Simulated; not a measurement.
# YAlGeO₅: ¹⁷O NMR of the central transition

Cell: a Materials Project structure (computed, not necessarily an observed phase), atoms as given.

Space group Pbam (No. 55); a = 7.3267, b = 8.4199, c = 5.6745 Å.

```
site  Wyckoff  site symmetry       x       y       z
   Y       4g            ..m  0.3573  0.3261  0.0000
  Al       4f            ..2  0.5000  0.0000  0.2496
  Ge       4h            ..m  0.1202  0.1443  0.5000
 O13       4g            ..m  0.3391  0.0532  0.0000
 O17       4h            ..m  0.3466  0.0689  0.5000
 O21       8i              1  0.1057  0.2874  0.2533
 O29       4e            ..2  0.0000  0.0000  0.2852
```

One atom of each set is listed.

Method: Kohn–Sham DFT, PBE, plane waves and PAW, scalar-relativistic, 420 eV cutoff, Γ-centred 3×3×4 k-points, Fermi–Dirac smearing 0.02 eV.

¹⁷O has I = 5/2 and Q = -25.58 mb (Pyykkö 2018); at 21.1 T its Larmor frequency is ν₀ = 121.8 MHz. Only the quadrupole interaction is simulated: positions count from each site's isotropic chemical shift, and J coupling is left out, as are shift anisotropy and dipolar coupling, which fast spinning averages.

The O sites: O13 (4 atoms; 2 Al at 1.90 Å, 2 Y at 2.30–2.39 Å; also 2 Ge at 3.35 Å); O17 (4 atoms; 1 Ge at 1.78 Å, 2 Al at 1.90 Å); O21 (8 atoms; 1 Ge at 1.85 Å, 1 Al at 1.95 Å, 1 Y at 2.36 Å; also 1 Y at 2.51 Å); O29 (4 atoms; 2 Ge at 1.93 Å, 2 Y at 2.42 Å).

Fitted components of the simulated spectrum:

```
component  |C_Q| (MHz)     η
        A         1.13  0.80
        B         3.21  0.62
        C         5.18  0.32
        D         6.15  0.64
```

Task: Which site most likely gives which component?

Result: By the calculation, A is O13, B is O29, C is O21, D is O17. At O21 and O17 V_zz points along its shortest bond, to Ge (within 4°) in each case. Like point charges on the first shell alone (each adding as 1/d³) would give the same order, so the shape of the shell goes a long way to explain it.

Without spin–orbit coupling (the program notes it for Y) the gradients can shift by some per cent, and by up to a factor of two, as the program warns.

Timing: the run behind this (32 atoms in its input) took 73 s of wall time on one thread of Arm Neoverse V2. Launch command: `dft run input.yaml --threads 1 --pin off --max-ram 2560MiB --backend cpu --events-out ev --progress --plain --runs-dir out`. The host was shared, so the time is rough. The program was a development build.
